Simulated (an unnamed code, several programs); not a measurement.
Ba2HfS4 (I4/mmm) from a database structure, relaxed with PBE in the unnamed code (plane waves, PAW): the symmetry is I4/mmm (No. 139, tetragonal); a = 4.965 Å, c = 15.790 Å in the conventional setting, 27.81 Å³ an atom. Ba is surrounded by 9 S at 3.08–3.53 Å; Hf is surrounded by 6 S at 2.48–2.57 Å; S is surrounded by 2 Hf at 2.48 Å and 4 Ba at 3.35 Å; S is surrounded by 1 Hf at 2.57 Å and 5 Ba at 3.08–3.53 Å. The cell was then scaled with its shape and fractional coordinates held, which makes it stiffer than a relaxed compression. No spin polarisation and no zero-point or thermal motion.

```tsv
V (Å³/atom)	E (meV/atom)
26.140	21.59
26.974	5.11
27.809	0.00
29.477	17.50
```

Question: Pass a cubic E = c₀ + c₁u + c₂u² + c₃u³, with u = V − 27.600 Å³, through these points.

Answer: c₀ = 0.30, c₁ = -2.932, c₂ = 7.309, c₃ = -0.4604 (meV and Å³).

Question: Where is the minimum, and what bulk modulus follows?

Answer: dE/du = 0 at u = +0.205, so V₀ = 27.80 Å³. B = V₀ d²E/dV² = 27.80 × (2c₂ + 6c₃u) = 27.80 × 14.053 = 391 meV/Å³, and 1 meV/Å³ is 0.16022 GPa: 63 GPa. A third-order Birch-Murnaghan fit to all five points gives 27.81 Å³ and 62 GPa.

Question: Predict the energy and the pressure at the withheld volume, 28.643 Å³.

Answer: With u = +1.043: E ≈ 4.67 meV and P = −dE/dV ≈ -1.73 GPa. The run gives 4.60 meV and, from its stress, -1.72 GPa.

Cost: 5 of the runs behind this (PBE single point; inputs of 7 atoms) took 7.9 to 9.6 s of wall time each (median 8.4 s), on 2 threads of Arm Neoverse V1. Launch command: `dft run input.yaml --threads 2 --pin off --max-ram 3686MiB --backend cpu --events-out ev --progress --plain --runs-dir out`. The hosts were shared, so the times are rough. The unnamed code was a development build.
